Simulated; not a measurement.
**Al2O3 with Fe replacing Al — gradients around a point defect**

Defect: Fe replacing Al, cell charge -1, 40 atoms; a supercell of Al2O3 (corundum type, R-3c) built from a measured structure from the Crystallography Open Database (COD), with all atoms left at the host's positions.

```cif
data_Al15FeO24
_symmetry_space_group_name_H-M 'R3:H'
_symmetry_Int_Tables_number 146
_cell_length_a 9.5210
_cell_length_b 9.5210
_cell_length_c 12.9956
_cell_angle_alpha 90.000
_cell_angle_beta 90.000
_cell_angle_gamma 120.000
loop_
_atom_site_label
_atom_site_type_symbol
_atom_site_symmetry_multiplicity
_atom_site_Wyckoff_symbol
_atom_site_fract_x
_atom_site_fract_y
_atom_site_fract_z
Fe Fe 3 a 0.0000 0.0000 0.3522
Al2 Al 9 b 0.1667 0.8333 0.6855
Al5 Al 3 a 0.0000 0.0000 0.1478
Al6 Al 9 b 0.1667 0.8333 0.4812
Al9 Al 3 a 0.0000 0.0000 0.6478
Al10 Al 9 b 0.8333 0.1667 0.3145
Al13 Al 3 a 0.0000 0.0000 0.8522
Al14 Al 9 b 0.8333 0.1667 0.5188
O17 O 9 b 0.8200 0.9867 0.5833
O18 O 9 b 0.3200 0.4867 0.5833
O19 O 9 b 0.1533 0.1533 0.2500
O20 O 9 b 0.3200 0.9867 0.5833
O29 O 9 b 0.1800 0.0133 0.4167
O30 O 9 b 0.6800 0.5133 0.4167
O31 O 9 b 0.8467 0.8467 0.7500
O32 O 9 b 0.6800 0.0133 0.4167
```

One atom of each set is listed; the run and its k-mesh use a cell of 40 atoms with edges of 7.00, 7.00, 7.00 Å.

The numbers come from a DFT calculation (PBE, plane waves and PAW, scalar-relativistic, collinear spin, 420 eV cutoff, Γ-centred 3×3×3 k-points, Fermi–Dirac smearing 0.01 eV, cell charge -1). Start moments as typed (μB): 4 on each Fe, none on the rest.

C_Q = eQV_zz/h, which is 24.18 MHz for Q = 1 b and V_zz = 10²¹ V/m²; η = (V_xx − V_yy)/V_zz.

Moments used: Q(17O) = -25.58 mb; Q(27Al) = 146.6 mb. A dash for C_Q marks nuclei without such a moment.

The last gradient column comes from a run on the pure host: its own cell of 10 atoms at the same lattice, PBE, 7×7×7 k-points, atoms as given. Small differences can come from the two k-meshes. Its pressure is 7 GPa.

(1) What gradients do the nuclei at and around the defect feel?

## Answers

(1) The start moments die out, and the cell ends without spin.

| site | atoms alike | distance (Å) | to the next image (Å) | V_zz (10²¹ V/m²) | η | C_Q (MHz) | V_zz (η) in the pure host |
| --- | --- | --- | --- | --- | --- | --- | --- |
| Fe | 1 | 0.00 | 7.00 | -0.58 | 0.00 | – | Al 0.57 (0.00) |
| O29 | 3 | 1.85 | 5.37 | -4.04 | 0.51 | 2.50 | -3.88 (0.51) |
| O19 | 3 | 1.97 | 5.24 | -3.73 | 0.57 | 2.31 | -3.88 (0.51) |
| Al5 | 1 | 2.66 | 5.75 | 0.51 | 0.00 | 1.80 | 0.57 (0.00) |
| Al10 | 3 | 2.79 | 5.55 | 0.58 | 0.25 | 2.05 | 0.57 (0.00) |
| Al6 | 3 | 3.22 | 5.45 | -0.71 | 0.98 | -2.53 | 0.57 (0.00) |
| O32 | 3 | 3.22 | 4.68 | -4.18 | 0.51 | 2.59 | -3.88 (0.51) |
| O17 | 3 | 3.43 | 4.43 | -4.18 | 0.46 | 2.59 | -3.88 (0.51) |
| Al14 | 3 | 3.50 | 3.50 | -1.03 | 0.60 | -3.67 | 0.57 (0.00) |
| O20 | 3 | 3.56 | 4.33 | -3.56 | 0.51 | 2.20 | -3.88 (0.51) |
| Al9 | 1 | 3.84 | 5.52 | 0.59 | 0.00 | 2.09 | 0.57 (0.00) |
| O30 | 3 | 3.87 | 4.16 | -3.63 | 0.55 | 2.25 | -3.88 (0.51) |
| O18 | 3 | 4.43 | 5.07 | -3.93 | 0.50 | 2.43 | -3.88 (0.51) |
| Al13 | 1 | 5.91 | 5.91 | 0.56 | 0.00 | 1.98 | 0.57 (0.00) |

The nearest sites are listed, then the nearest (where missing) and the farthest of each element: 14 of 16 sites, with |V_zz| up to 3.83 on the others.

Against the pure host, among the host's own atoms, the gradient tensor moves most on Al14 at 3.50 Å, by 0.95 along its most changed direction (V_zz from 0.57 to -1.03, now along another axis); on Al13, the farthest listed (5.91 Å), it moves by 0.01. On Al6 and Al14 the largest value lies along another axis than in the host, so the two V_zz can't be compared directly.

The impurity has 6 O at 1.85–1.97 Å. Its isomer shift, from the density at the nucleus and a line fitted to measured compounds (rms miss 0.11 mm/s), is 0.77 mm/s against α-Fe, with ΔE_Q = -0.10 mm/s.

The defect repeats with the cell of 40 atoms, so it feels its images. Al14, O30 and Al13 lie about as near to a second image as to the first, so V_zz and η there (zeros too) aren't those beside a lone defect. A uniform background compensates the cell's charge. The program's search for a state of lower symmetry left a warning, so such a state may lie lower. The cell keeps the host's lattice, and with the defect in it the PBE pressure is 7 GPa (in a charged cell this depends on the convention for the mean potential).  The neighbours have not yet relaxed around the defect (largest force 2.9 eV/Å), and relaxing can change the values around it severalfold. Where η is near 1 the sign of V_zz means little.

The run took 20 min of wall time (20 min of CPU time) and 1.7 GiB at its peak, on 1 thread of Arm Neoverse V1 (aarch64; 8 cores open to the job, memory cap 3.0 GiB, no GPU), a shared host with a load of 0.6 a core.
